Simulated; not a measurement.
Sensitivity of the gradients in SiO₂ to the input

Cell: a Materials Project structure (computed, not necessarily an observed phase), atoms as given.

```cif
data_SiO2
_symmetry_space_group_name_H-M 'R-3:H'
_symmetry_Int_Tables_number 148
_cell_length_a 12.4918
_cell_length_b 12.4918
_cell_length_c 7.1126
_cell_angle_alpha 90.000
_cell_angle_beta 90.000
_cell_angle_gamma 120.000
loop_
_atom_site_label
_atom_site_type_symbol
_atom_site_symmetry_multiplicity
_atom_site_Wyckoff_symbol
_atom_site_fract_x
_atom_site_fract_y
_atom_site_fract_z
Si Si 18 f 0.5853 0.6860 0.6290
O7 O 18 f 0.9604 0.6065 0.5766
O8 O 18 f 0.4386 0.1995 0.3956
```

One atom of each set is listed; the run and its k-mesh use a cell of 18 atoms with edges of 7.59, 7.59, 7.59 Å.

Reference run. Method: Kohn–Sham DFT, PBE, plane waves and PAW, scalar-relativistic, 420 eV cutoff, Γ-centred 4×4×4 k-points, Fermi–Dirac smearing 0.02 eV.

Question: The input is changed as follows: `hamiltonian.xc`: pbe → pbesol; `scf.mixing.algorithm`: not typed → broyden; `scf.mixing.beta`: not typed → 0.5. What happens to V_zz (10²¹ V/m²) and η?

Answer: 

| site | V_zz reference | η reference | V_zz changed | η changed |
| --- | --- | --- | --- | --- |
| Si | -0.81 | 0.27 | -0.79 | 0.27 |
| O7 | 9.44 | 0.14 | 9.30 | 0.14 |
| O8 | 9.32 | 0.18 | 9.19 | 0.18 |

The largest change of V_zz is on O7, from 9.44 to 9.30. In per cent, |V_zz| changes by -2 on Si, -2 to -1 on O (all sites that start above 0.5). SCF iterations: 7 and 7.

On the reference run: The largest force is 0.3 eV/Å, so the atoms aren't at the calculated equilibrium and relaxing them would move these values.

Run times: two timed runs behind this (inputs of 18 atoms) took 13 s of wall time each, on one thread of Intel Xeon 6975P-C (Granite Rapids). Launch command: `dft run input.yaml --threads 1 --pin off --max-ram 2560MiB --backend cpu --events-out ev --progress --plain --runs-dir out`. The hosts were shared with other jobs. The program was a development build.
